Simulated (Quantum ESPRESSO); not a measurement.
## CSO in Quantum ESPRESSO: the effect of functional

Crystal: CSO.

```
S O C
1.0
     2.60072   -3.62786    0.00000
     2.60072    3.62786    0.00000
    -0.93099    0.00000    4.14162
S O C
1 1 1
Cartesian
  0.6916 0.0000 4.1354
  3.6703 0.0000 1.8075
  2.7876 0.0000 1.0286
```

The cell comes from a database or a generator and needn't be the stable form of this composition.

Alike in all runs:

```yaml
Program: Quantum ESPRESSO 7.5
Task: phonons
Cutoff: 612 eV
Density_cutoff: 4898 eV
k_mesh: 4 × 4 × 4, shifted
Occupations: fermi-dirac, width 0.05 eV
Spin: no spin polarisation
```

Each run relaxes the cell or the atoms first.

```csv
functional,potentials or basis,relaxed volume (Å³/atom),dielectric constant (mean),highest phonon frequency (cm⁻¹)
PBEsol,GBRV 1.5 PBEsol,?,?,?
PW91,GBRV 1.5 PBE,29.86,1.96,2057
AM05,GBRV 1.5 PBE,34.18,1.81,2080
BLYP,GBRV 1.5 PBE,34.08,1.83,2018
vdW-DF-cx,GBRV 1.5 PBE,23.22,2.33,2044
```

Problem. What does the run with functional PBEsol give?

Solution. Relaxed volume 23.53 Å³/atom; dielectric constant 2.32 mean; highest phonon frequency 2072 cm⁻¹.

Caveats: the potentials were made for another functional, which shifts forces and pressure (some runs); the volume moved by over 15 % at a fixed basis, so the end points are rough (some runs); the cell relaxed to another space group than the one typed (some runs).

Wall times: PBEsol phonon run, 2.9 min; PW91 phonon run, 3 min; BLYP phonon run, 3.3 min; AM05 phonon run, 3.5 min; vdW-DF-cx phonon run, 5.7 min. They ran on 4 MPI ranks of Intel Xeon 6975P-C (Granite Rapids). Each time covers all that its run computed. The hosts were shared with other jobs, which can slow a run.
